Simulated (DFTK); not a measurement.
# TiRh (Pm-3m) in DFTK: equation of state

How stiff is TiRh in PBE, and what volume does it want? The cell is scaled to several volumes.

Everything below comes from runs of DFTK 0.8.2. Logs are shortened: lines on timing, memory, paths and dates and some standing lists are left out, and cuts for length are marked.

**1. The structure**

It takes space group Pm-3m (No. 221, cubic). Conventional cell: a = 3.115 Å, b = 3.115 Å, c = 3.115 Å, α = 90.00°, β = 90.00°, γ = 90.00°. Rh (site symmetry m-3m) has 8 Ti at 2.70 Å as nearest neighbours. Around Ti (site symmetry m-3m) lie 8 Rh at 2.70 Å.

The cell comes from a database or a generator and needn't be the stable form of this composition.

**2. Equation of state, PBE**

run.jl reads:

```julia
using DFTK
using PseudoPotentialData
using Unitful, UnitfulAtomic
using LinearAlgebra, Printf
include("save.jl")
disable_threading()

# lattice vectors are the columns
lattice = austrip(1u"Å") * [      3.115202            0.0            0.0;
                      0.0       3.115202            0.0;
                      0.0            0.0       3.115202]
symbols   = [:Rh, :Ti]
positions = [[0.0, 0.0, 0.0],
             [0.5, 0.5, 0.5]]
pseudopotentials = PseudoFamily("dojo.nc.sr.pbe.v0_4_1.standard.upf")
elements = Dict(s => ElementPsp(s, pseudopotentials) for s in unique(symbols))
atoms    = [elements[s] for s in symbols]

build_model(lattice, positions; symmetries=true) =
    model_DFT(lattice, atoms, positions;
              functionals=PBE(),
              temperature=austrip(0.05u"eV"),
              smearing=Smearing.FermiDirac(),
              symmetries)
Ecut  = 44.0  # hartree
kgrid = [9, 9, 9]
tol   = 1e-6
to_GPa = ustrip(uconvert(u"GPa", 1u"hartree/bohr^3"))

results["points"] = []
for scale in [0.94, 0.96, 0.98, 1.0, 1.02, 1.04, 1.06]
    println("\n=== scale = ", scale)
    model = build_model(cbrt(scale) * lattice, positions)
    basis = PlaneWaveBasis(model; Ecut, kgrid)
    t0 = time()
    scfres = self_consistent_field(basis;
                                   tol,
                                   nbandsalg=AdaptiveBands(model; n_bands_converge=19))
    seconds = time() - t0
    @printf "SCF: %d iterations, %.1f s\n" scfres.n_iter seconds
    forces = compute_forces_cart(scfres)
    stress = compute_stresses_cart(scfres)
    @printf "V = %.5f Å^3  F = %.8f Ha  max force = %.5f eV/Å  p = %.4f GPa\n" ustrip(auconvert(u"Å^3", model.unit_cell_volume)) scfres.energies.total ustrip(auconvert(u"eV/Å", maximum(norm, forces))) (-tr(stress) / 3 * to_GPa)
    push!(results["points"], save_scf!(scfres; forces, stress, d=Dict{String,Any}("seconds" => seconds, "n_matvec" => get(scfres, :n_matvec, 0))))
end

# third-order Birch-Murnaghan fit in x = V^(-2/3)
V = [0.94, 0.96, 0.98, 1.0, 1.02, 1.04, 1.06] * abs(det(lattice))
E = [p["total"] for p in results["points"]]
x = V .^ (-2 / 3)
c = [x .^ 0 x x .^ 2 x .^ 3] \ E
Δ = c[3]^2 - 3c[2] * c[4]
if Δ > 0
    x0 = (-c[3] + sqrt(Δ)) / 3c[4]
    B0 = 4 / 9 * x0^(7 / 2) * (2c[3] + 6c[4] * x0)
    @printf "V0 = %.4f Å^3  B0 = %.2f GPa\n" ustrip(auconvert(u"Å^3", x0^(-3 / 2))) B0 * to_GPa
end
```

Potentials or basis: dojo.nc.sr.pbe.v0_4_1.standard.upf (PBE).

The run is started by

```sh
$ julia --threads=1 run.jl  # save.jl only writes the numbers to a file and isn't shown; printed stress counts tension as positive; times include loading and compiling
```

Standard output:

```text
=== scale = 0.94
n     Energy            log10(ΔE)   log10(Δρ)   Diag   Δtime
---   ---------------   ---------   ---------   ----   ------
  1   -176.4185973398                   -0.44    4.8    6.19s
  2   -176.6847491772       -0.57       -0.97    2.0    3.47s
  3   -176.6922307497       -2.13       -1.27    2.8    3.57s
  4   -176.6953254284       -2.51       -1.65    2.0    3.20s
  5   -176.6957035431       -3.42       -2.04    1.8    2.86s
  6   -176.6957529432       -4.31       -2.52    2.2    3.12s
  7   -176.6957587639       -5.24       -3.12    2.1    3.17s
  8   -176.6957591784       -6.38       -3.68    3.0    3.51s
  9   -176.6957592358       -7.24       -4.33    2.1    2.52s
 10   -176.6957592379       -8.69       -4.85    2.4    3.49s
[... 71 further cycles ...]
  4   -176.6950512555       -2.36       -1.59    2.1    3.19s
  5   -176.6955533306       -3.30       -1.99    1.9    2.83s
  6   -176.6956126709       -4.23       -2.43    2.1    3.66s
  7   -176.6956215786       -5.05       -2.95    1.9    2.40s
  8   -176.6956228012       -5.91       -3.53    2.9    3.42s
  9   -176.6956229628       -6.79       -4.17    2.0    3.05s
 10   -176.6956229727       -8.00       -4.90    2.4    3.29s
 11   -176.6956229727   +  -10.34       -5.06    2.7    3.54s
 12   -176.6956229729       -9.69       -5.47    1.5    2.72s
 13   -176.6956229729      -10.65       -6.29    2.7    3.29s
SCF: 13 iterations, 44.3 s
V = 32.04531 Å^3  F = -176.69562297 Ha  max force = 0.00000 eV/Å  p = -10.2649 GPa
V0 = 30.1062 Å^3  B0 = 187.78 GPa
```

Run time: 9.1 min. Hardware: 1 thread of Intel Xeon Platinum 8488C (Sapphire Rapids), shared host; peak memory 1.8 GiB.

Results:

```
Equilibrium volume                      : 15.05 Å³/atom
Bulk modulus                            : 188 GPa
Pressure derivative of the bulk modulus : 4.4
```

Energy against volume, from the lowest point:
```tsv
volume (Å³/atom)	energy (meV/atom)
14.209	30.67
14.511	12.08
14.813	2.15
15.116	0.00
15.418	4.82
15.720	15.87
16.023	32.52
```

**3. Single point, PBE, 14.21 Å³/atom (volume scaled by 0.94)**

run.jl is that of step 2.

Potentials or basis: dojo.nc.sr.pbe.v0_4_1.standard.upf (PBE).

The run is started by

```sh
$ julia --threads=1 run.jl  # one pass of the loop, scale = 0.94; save.jl only writes the numbers to a file and isn't shown; printed stress counts tension as positive; times include loading and compiling
```

It took 46 s on 1 thread of Intel Xeon Platinum 8488C (Sapphire Rapids), shared host.

It converged, with:

```yaml
Free_energy: -4808.1366 eV
Pressure: 12.2 GPa
Band_gap_on_the_k_mesh: none (metal or under the smearing width)
```

**4. Single point, PBE, 14.51 Å³/atom (volume scaled by 0.96)**

run.jl is that of step 3.

Potentials or basis: dojo.nc.sr.pbe.v0_4_1.standard.upf (PBE).

The run is started by

```sh
$ julia --threads=1 run.jl  # one pass of the loop, scale = 0.96; save.jl only writes the numbers to a file and isn't shown; printed stress counts tension as positive; times include loading and compiling
```

Wall time 44 s (1 thread of Intel Xeon Platinum 8488C (Sapphire Rapids), shared host).

What came out:

```yaml
Free_energy: -4808.1737 eV
Pressure: 7.4 GPa
Band_gap_on_the_k_mesh: none (metal or under the smearing width)
```

**5. Single point, PBE, 14.81 Å³/atom (volume scaled by 0.98)**

run.jl is that of step 4.

The run is started by

```sh
$ julia --threads=1 run.jl  # one pass of the loop, scale = 0.98; save.jl only writes the numbers to a file and isn't shown; printed stress counts tension as positive; times include loading and compiling
```

It took 44 s on 1 thread of Intel Xeon Platinum 8488C (Sapphire Rapids), shared host.

Results (log left out):

```
Free energy            : -4808.1936 eV
Pressure               : 3.1 GPa
Band gap on the k mesh : none (metal or under the smearing width)
```

**6. Single point, PBE, 15.12 Å³/atom**

run.jl is that of step 5.

Potentials or basis: dojo.nc.sr.pbe.v0_4_1.standard.upf (PBE).

The run is started by

```sh
$ julia --threads=1 run.jl  # one pass of the loop, scale = 1.0; save.jl only writes the numbers to a file and isn't shown; printed stress counts tension as positive; times include loading and compiling
```

Wall time 49 s (1 thread of Intel Xeon Platinum 8488C (Sapphire Rapids), shared host).

The run converged. Its results:

```
Free energy            : -4808.1979 eV
Pressure               : -0.8 GPa
Band gap on the k mesh : none (metal or under the smearing width)
```

**7. Single point, PBE, 15.42 Å³/atom (volume scaled by 1.02)**

run.jl is that of step 6.

The run is started by

```sh
$ julia --threads=1 run.jl  # one pass of the loop, scale = 1.02; save.jl only writes the numbers to a file and isn't shown; printed stress counts tension as positive; times include loading and compiling
```

Run time: 44 s. Hardware: 1 thread of Intel Xeon Platinum 8488C (Sapphire Rapids), shared host.

Results (log left out):

- Free energy: -4808.1883 eV
- Pressure: -4.3 GPa
- Band gap on the k mesh: none (metal or under the smearing width)

**8. Single point, PBE, 15.72 Å³/atom (volume scaled by 1.04)**

run.jl is that of step 7.

The run is started by

```sh
$ julia --threads=1 run.jl  # one pass of the loop, scale = 1.04; save.jl only writes the numbers to a file and isn't shown; printed stress counts tension as positive; times include loading and compiling
```

Run time: 45 s. Hardware: 1 thread of Intel Xeon Platinum 8488C (Sapphire Rapids), shared host.

The run converged. Its results:

* Free energy: -4808.1661 eV
* Pressure: -7.5 GPa
* Band gap on the k mesh: none (metal or under the smearing width)

**9. Single point, PBE, 16.02 Å³/atom (volume scaled by 1.06)**

run.jl is that of step 8.

Potentials or basis: dojo.nc.sr.pbe.v0_4_1.standard.upf (PBE).

The run is started by

```sh
$ julia --threads=1 run.jl  # one pass of the loop, scale = 1.06; save.jl only writes the numbers to a file and isn't shown; printed stress counts tension as positive; times include loading and compiling
```

It took 44 s on 1 thread of Intel Xeon Platinum 8488C (Sapphire Rapids), shared host.

Results (log left out):

```yaml
Free_energy: -4808.1328 eV
Pressure: -10.3 GPa
Band_gap_on_the_k_mesh: none (metal or under the smearing width)
```
